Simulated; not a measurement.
## How far is this Cd2HgSe3 from the hull?

Method: DFT PBE, scalar-relativistic, plane waves, PAW. All cells share a 420 eV cutoff and Γ-centred k meshes spaced at most about 0.3 Å⁻¹ (about 0.25 or finer for metals, 2π included). No spin polarisation.

The zero of energy is the elements' standard structures at the same level; no fitted shifts are applied. The references include crystalline Hg.

Temperature and zero-point effects are left out. These runs have no spin–orbit coupling, which can matter for Hg. The reference form of Se is held partly by dispersion forces, which this level lacks.

The competitors are the elements and 9 reference phases of this chemical system (from databases or known types, among them Cd2Hg, Cd3Hg, CdHg, CdHg2, CdHg3, CdHgSe2, CdSe, CdSe2), relaxed at the same level; other known phases may be missing.


```xyz
6
Lattice="3.8066 -2.1440 0.0000 3.8066 2.1440 0.0000 -1.0078 0.0000 9.9983" Properties=species:S:1:pos:R:3 pbc="T T T"
Cd    1.2299   -0.8702    3.3582
Cd    5.3754   -0.8702    6.6401
Hg    3.8066   -0.7993    0.0000
Se    1.0225   -0.9051    8.2121
Se    3.3027    0.0618    4.9991
Se    5.5828   -0.9051    1.7862
```

Question: Where does it stand against these competitors?

Answer: Not stable. Its formation energy is -0.420 eV/atom. The lowest competing mixture at this composition is this:

| phase | space group | source | share of atoms | ΔE_f (eV/atom) |
| --- | --- | --- | --- | --- |
| CdSe | F-43m (No. 216) | Materials Project | 0.6667 | -0.633 |
| HgSe | F-43m (No. 216) | COD | 0.3333 | -0.219 |

The mixture lies at -0.495 eV/atom, and the candidate lies 75 meV/atom above it. The candidate matches no cell in the subsets of the Crystallography Open Database and the Materials Project at hand. It is metastable at best. Whether it is a true minimum wasn't tested by phonons.
